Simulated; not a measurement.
A 2-atom cell of CsCl (Fm-3m) from a materials database, relaxed with r2SCAN: it is cubic, Fm-3m (No. 225); a = 7.004 Å in the conventional setting, 42.95 Å³ an atom. Cs is surrounded by 6 Cl at 3.50 Å; Cl is surrounded by 6 Cs at 3.50 Å. One-shot G0W0@PBE in a PAW code on a 4×4×4 mesh (contour deformation, no spin-orbit coupling), from a PBE gap of 4.925 eV over the mesh points (the G0W0 gap is indirect on the mesh); the number N of bands summed and the screening cutoff rise together. Spin-unpolarised throughout; all numbers are computed.

```csv
N,cutoff (eV),1000/N,G0W0 gap (eV)
147,80,6.803,7.223
331,140,3.021,7.403
```

**Question.** Lay a straight line in 1000/N through these rows.

**Answer.** The slope is -0.0476 eV per unit of 1000/N and the intercept 7.547 eV.

**Question.** Predict the gap at N = 601 (210 eV).

**Answer.** 7.547 + (-0.0476) × 1.664 = 7.468 eV; the run gives 7.502 eV, +0.034 eV from the line.

**Question.** With that run's result added, what limit do the last two rows suggest?

**Answer.** Their slope is (7.502 − 7.403)/(1.664 − 3.021) = -0.0730, which meets 1/N = 0 at 7.62 eV, against 7.547 eV from the first line. The slope steepens, so 1/N isn't yet asymptotic and the true limit probably lies higher still; the k mesh isn't extrapolated.

The runs are scalar-relativistic, without spin-orbit coupling.

Cost: 3 timed runs behind this (inputs of 2 atoms) needed 11 s to 4 min of wall time each, on 4 threads of Arm Neoverse N1. Launch command: `dft run input.yaml --threads 4 --pin off --max-ram 5529MiB --backend cpu --events-out ev --progress --plain --runs-dir out`. The hosts were shared, so the times are rough. The program was a development build.
